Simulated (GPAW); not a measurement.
Crystal: MnBr2.

```
Br Mn
1.0
     3.82000    0.00000    0.00000
    -1.91000    3.30822    0.00000
     0.00000    0.00000    6.19000
Br Mn
2 1
Direct
  0.66667 0.33333 0.75000
  0.33333 0.66667 0.25000
  0.00000 0.00000 0.00000
```

Base run:

* Program: GPAW 26.7.0
* Functional: PBEsol
* Potentials or basis: PAW data sets generated in the run's folder for this functional
* Cutoff: 600 eV
* Basis: pw
* k mesh: 5 × 5 × 3
* Occupations: fermi-dirac, width 0.05 eV
* Spin: collinear spin, ferromagnetic start
* Starting moments: [0.0, 0.0, 4.0] μB

Its results: band gap on the k mesh 1.40 eV, indirect (least direct gap 1.46 eV); pressure -1.1 GPa; net moment 5.00 μB per cell; site moments Br +0.10; Mn +4.32 μB; largest force 0.365 eV/Å.

**Question.** The run is repeated on the same cell with these changes: functional from PBEsol to LDA; potentials or basis from PAW data sets generated in the run's folder for this functional to the program's PAW data sets (release 1.2.1) made for this functional. What comes out?

**Answer.** Band gap on the k mesh 1.13 eV, indirect (least direct gap 1.19 eV); pressure -3.2 GPa; net moment 5.00 μB per cell; site moments Br +0.11; Mn +4.28 μB; largest force 0.510 eV/Å.

Caveats: the cell's inner coordinates are idealised or old, which leaves forces on the atoms; this functional lacks dispersion, which binds the layers, so the pressure and a relaxed spacing across them are unreliable (some runs).

A k mesh can miss the band edges.

Wall time of the runs with 3 atoms in the input: LDA band structure, 2.1 min; PBEsol band structure, 2.2 min. They ran on one thread of Arm Neoverse V2. The times give a sense of scale, and aren't a controlled comparison. The hosts were shared, so the times are rough.
